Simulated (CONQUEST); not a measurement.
Ge under changes of volume

One of the cells (22.639 Å³/atom); the others are scaled copies at fixed shape and fractional positions:

```
Ge
1.0
     4.00068    0.00000    0.00000
     0.00000    4.00068    0.00000
     0.00000    0.00000    5.65782
Ge
4
Direct
  0.00000 0.50000 0.25000
  0.50000 0.00000 0.75000
  0.00000 0.00000 0.50000
  0.50000 0.50000 0.00000
```

| Item | Value |
| --- | --- |
| Program | CONQUEST 1.3 |
| Functional | PBE |
| Potentials or basis | PseudoDojo NC PBE, SZ, grid of 40 × 40 × 60 points |
| k mesh | 7 × 7 × 5 |
| Occupations | fermi-dirac, width 0.05 eV |
| Spin | no spin polarisation |

```csv
volume (Å³/atom),energy over the lowest point (meV/atom),pressure (GPa),gap on the mesh (eV)
21.281,?,?,?
21.733,114.75,12.4,0.72
22.186,82.02,10.6,0.48
22.639,54.52,9.0,0.25
23.092,31.85,7.1,none
23.545,13.66,5.5,none
23.997,0.00,4.2,none
```

Problem. What does the run at 21.281 Å³/atom give?

Solution. Energy over the lowest point 154.08 meV/atom; pressure 15.1 GPa; gap on the mesh 0.98 eV.

Worked out: A Birch-Murnaghan fit of order 3 (a polynomial in V^(-2/3)) to the other rows has no minimum within the range. It gives 152.74 meV/atom at 21.281 Å³/atom, against the run's 154.08, and -dE/dV = 14.5 GPa, against 15.1.

Energies are extrapolated to zero smearing.

Caveats: the atomic basis is small; the basis of atomic orbitals isn't converged, which shifts pressures, moduli and gaps; the run breaks the cell's symmetry a little (some runs); an odd mesh through Γ misses points on the zone boundary, where band edges often lie (some runs). Spin-orbit coupling on Ge is left out.

A gap of «none» marks a metal or a gap under the smearing width.

Cost: 7 timed runs behind this (PBE equation of state) needed 20 to 22 s of wall time each (median 20 s), on one thread of Intel Xeon Platinum 8259CL (Skylake/Cascade Lake). Launch command: `Conquest`. The hosts were shared with other jobs.
